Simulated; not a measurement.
## H₂O on several surfaces: where does it stick?

Plane-wave DFT, PBE+D3(BJ), scalar-relativistic PAW potentials, cutoff 420 eV, no spin-orbit coupling; no spin polarisation. One H₂O on the relaxed slab of each surface, relaxed from 2 to 3 starts; the lowest end is kept. E_ads counts from the clean slab and the free molecule, negative is bound, no zero-point or thermal terms.

| surface | area per molecule (Å²) | slab thickness (Å) |
| --- | --- | --- |
| SnS₂ (P-3m1)(001), top plane S | 47 | 3.0 |
| Ti (Fm-3m)(111), top plane Ti | 28 | 4.7 |
| W (Im-3m)(110), top plane W | 28 | 4.5 |

**Question.** Order the surfaces by binding, and say what becomes of the molecule.

**Answer.**
| surface | E_ads (eV) | ends as | lowest atom over the slab (Å) |
| --- | --- | --- | --- |
| Ti (Fm-3m)(111), top plane Ti | -1.01 | one piece | 2.14 |
| W (Im-3m)(110), top plane W | -0.75 | one piece | 2.32 |
| SnS₂ (P-3m1)(001), top plane S | -0.15 | one piece | 2.31 |

**Question.** What does that mean for selective growth or etching at 500 K?

**Answer.** Where it stays in one piece the residence time is τ = 10⁻¹³ s × exp(−E_ads/k_BT): Ti (Fm-3m)(111), top plane Ti 10^-3 s, W (Im-3m)(110), top plane W 10^-5 s, SnS₂ (P-3m1)(001), top plane S 10^-11 s. The spread of 0.86 eV between the strongest and the weakest surface is 20 k_BT, which favours Ti (Fm-3m)(111), top plane Ti. Selectivity in a process also hangs on barriers, coverage, defects and the groups that really cover the surface; few starts were tried, so lower ends can exist.

Spin-orbit coupling, left out, matters for the members with heavy elements. Slabs are thin, meshes coarse (errors of a tenth or two of an eV), and their faces ideal or simply closed, not reconstructed as in a reactor.

Cost: about 160 core-minutes for the runs cited, on Arm Neoverse V1, Intel Xeon Platinum 8259CL (Skylake/Cascade Lake) (shared hosts).